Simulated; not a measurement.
Crystal: BP.

```
P B
1.0
     0.00000    2.26900    2.26900
     2.26900    0.00000    2.26900
     2.26900    2.26900    0.00000
P B
1 1
Direct
  0.75000 0.75000 0.75000
  0.00000 0.00000 0.00000
```

Base run:

```yaml
Program: an electronic-structure code
Functional: r2SCAN
Potentials_or_basis: all-electron LAPW, scalar-relativistic
Cutoff: 281 eV (chosen from the basis error)
Basis_error_allowed: 0.001 eV/atom
k_mesh: 10 × 10 × 10
Occupations: fermi-dirac, width 0.05 eV
Spin: no spin polarisation
```

Its results: band gap on the k mesh 1.42 eV, indirect (least direct gap 3.60 eV); pressure -0.2 GPa.

Task: The run is repeated on the same cell with these changes: functional from r2SCAN to BLYP; dispersion from none to D3(BJ). What comes out?

Result: Band gap on the k mesh 1.51 eV, indirect (least direct gap 3.55 eV); pressure -3.4 GPa.

Several settings changed at once, so the effect can't be laid on one alone.

Of two timed runs behind this (inputs of 2 atoms), the shorter took 5.6 s of wall time and the longer 9.5 s, on one thread of Arm Neoverse V1. Among them: r2SCAN band structure, 9.5 s. The hosts were shared, so the times are rough. The program was a development build.
